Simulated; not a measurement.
The system is CsBr.

```
Cs Br
1.0
     4.32562    0.00000    0.00000
     0.00000    4.32562    0.00000
     0.00000    0.00000    4.32562
Cs Br
1 1
Direct
  0.00000 0.00000 0.00000
  0.50000 0.50000 0.50000
```

The cell comes from a database or a generator and needn't be the stable form of this composition.

| Quantity | Value |
| --- | --- |
| Program | unnamed code |
| Task | relaxation of cell and atoms |
| Functional | PBE |
| Potentials or basis | all-electron LAPW, relativistic spinors |
| Basis error allowed | 0.001 eV/atom |
| k mesh | 5 × 5 × 5 |
| Occupations | fermi-dirac, width 0.05 eV |
| Spin | spin-orbit coupling, no magnetisation |

At the start: volume 40.47 Å³/atom.

Problem. How do energy, volume and symmetry change on relaxing?

Solution. Over 4 steps the energy falls by 3.3 meV/atom and the volume is 42.19 Å³/atom (+4.3 %); space group Pm-3m (No. 221, to 0.05 Å).

Step by step:
```csv
step,energy change (eV),largest force (eV/Å),volume (Å³)
1,0.0000,0.0000,80.94
2,-0.0040,0.0000,82.25
3,-0.0065,0.0000,84.38
4,-0.0065,0.0000,84.38
```

Final structure:
```xyz
2
Lattice="4.3861 0.0000 0.0000 0.0000 4.3861 0.0000 0.0000 0.0000 4.3861" Properties=species:S:1:pos:R:3 pbc="T T T"
Cs    0.0000    0.0000    0.0000
Br    2.1931    2.1931    2.1931
```

Run time: the PBE cell relaxation with spin-orbit coupling behind this (2 atoms in its input) took 62 s of wall time on one thread of Arm Neoverse V1, with a peak memory of 0.34 GiB. Launch command: `dft run input.yaml --threads 1 --pin off --max-ram 3072MiB --backend cpu --events-out ev --progress --plain --runs-dir out`. The host was shared, and the program was a development build.
